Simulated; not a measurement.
**AlFe3: the effect of functional**

Crystal: AlFe3.

```
CELL_PARAMETERS angstrom
0.00000 2.88714 2.88714
2.88714 0.00000 2.88714
2.88714 2.88714 0.00000
ATOMIC_POSITIONS crystal
Fe 0.75000 0.75000 0.75000
Fe 0.25000 0.25000 0.25000
Fe 0.50000 0.50000 0.50000
Al 0.00000 0.00000 0.00000
```

The cell comes from a database or a generator and needn't be the stable form of this composition.

Alike in all runs:

```yaml
Program: an electronic-structure code
Task: band structure
Potentials_or_basis: all-electron LAPW, scalar-relativistic
Cutoff: 280 eV (chosen from the basis error)
Basis_error_allowed: 0.002 eV/atom
k_mesh: 8 × 8 × 8
Occupations: fermi-dirac, width 0.05 eV
Spin: collinear spin, ferromagnetic start
Starting_moments: "[3.0, 3.0, 3.0, 0.0] μB"
```

| functional | pressure (GPa) | moment (μB) |
| --- | --- | --- |
| PBEsol | -9.9 | 6.04 |
| LDA | -16.7 | 5.90 |
| r2SCAN | ? | ? |

Task: What does the run with functional r2SCAN give?

Result: Pressure 1.1 GPa; moment 7.44 μB.

Wall-clock times with 4 atoms in the input: LDA band structure, 28 s; PBEsol band structure, 31 s; r2SCAN band structure, 41 s. They ran on 4 threads of AMD EPYC 7R43 (Zen 3). The times give a sense of scale, and aren't a controlled comparison. The hosts were shared, and the program was a development build.
